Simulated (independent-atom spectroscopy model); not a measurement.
Simulated microprobe data: single-scattering Monte Carlo (8000 tracks, Dirac elastic cross sections, Joy-Luo stopping), k-ratios against notional pure-element standards, absorption on the way out, no fluorescence or Coster-Kronig feeding. H to Be give no line.

Question: At 25 keV and take-off angle 52.5° a compound of density 7.49 g/cm³ gives the k-ratios Er Lα 0.797, P Kα 0.0668. It holds only these elements. What is its simplest formula?

Answer: The composition follows by iterating the matrix correction: ErP, with mass fractions Er 84.4 %, P 15.6 %. The matrix corrections, mass fraction over k-ratio, are Er 1.06, P 2.34; the escaping fractions of the generated X-rays are Er 0.93, P 0.31.

Run: 0.80 s of CPU time on 1 thread of Intel(R) Xeon(R) Processor @ 2.60GHz (shared host), peak memory 0.87 GiB. The time includes the standards where they had not yet been cached.
